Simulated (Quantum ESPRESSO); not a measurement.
# CSO: dielectric tensor and Born charges under several settings

```
S O C
1.0
     2.60072   -3.62786    0.00000
     2.60072    3.62786    0.00000
    -0.93099    0.00000    4.14162
S O C
1 1 1
Direct
  0.31168 0.31168 0.99850
  0.78374 0.78374 0.43643
  0.58039 0.58039 0.24835
```

The cell comes from a database or a generator and needn't be the stable form of this composition.

All runs used Quantum ESPRESSO 7.5; k mesh 4 × 4 × 4, shifted; given cell; no spin polarisation; cutoff 612 eV; occupations smeared at first, fixed for the response.

| level | potentials | pressure (GPa) | ε∞ (diagonal) | Born charge of atom 1 (e) |
| --- | --- | --- | --- | --- |
| LDA | GBRV 1.5 LDA | ? | ? | ? |
| PBEsol | GBRV 1.5 PBEsol | -0.5 | 2.38, 1.83, 2.28 | -0.28 |
| WC | GBRV 1.5 PBE | 0.0 | 2.37, 1.82, 2.27 | -0.29 |
| BLYP | GBRV 1.5 PBE | 0.9 | 2.38, 1.82, 2.27 | -0.28 |
| AM05 | GBRV 1.5 PBE | 0.3 | 2.37, 1.81, 2.26 | -0.28 |

**Question.** What stands in the row left open?

**Answer.** Pressure -2.1 GPa; ε∞ 2.41, 1.85, 2.31; Born charge of atom 1 -0.28 e.

Caveats: the potentials were made for another functional, which shifts forces and pressure (some runs).

Timing: 5 timed runs behind this (inputs of 3 atoms) took 1.7 to 2 min of wall time each (median 2 min), on one thread of Intel Xeon 6975P-C (Granite Rapids). The hosts were shared with other jobs.
